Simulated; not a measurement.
Crystal: MnPt.

```xyz
2
Lattice="2.8300 0.0000 0.0000 0.0000 2.8300 0.0000 0.0000 0.0000 3.6600" Properties=species:S:1:pos:R:3 pbc="T T T"
Pt    1.4150    1.4150    1.8300
Mn    0.0000    0.0000    0.0000
```

Base run:

| Item | Value |
| --- | --- |
| Program | unnamed code |
| Functional | PBE |
| Potentials or basis | built-in PAW |
| Cutoff | 420 eV (not typed: the program's choice for these potentials) |
| k mesh | 9 × 9 × 7 |
| Occupations | fermi-dirac, width 0.05 eV |
| Spin | no spin polarisation |

Its results: band gap on the k mesh none (metal or under the smearing width); pressure -20.4 GPa.

Task: The run is repeated on the same cell with these changes: spin from no spin polarisation to collinear spin, random start. What comes out?

Result: Band gap on the k mesh none (metal or under the smearing width); pressure 4.4 GPa; net moment 4.16 μB per cell; site moments Pt +0.36; Mn +3.72 μB.

Of two timed runs behind this (PBE single point; inputs of 2 atoms), the shorter needed 1.5 s of wall time and the longer 3.5 s, on 2 threads of Arm Neoverse V2. The hosts were shared, and the program was a development build.
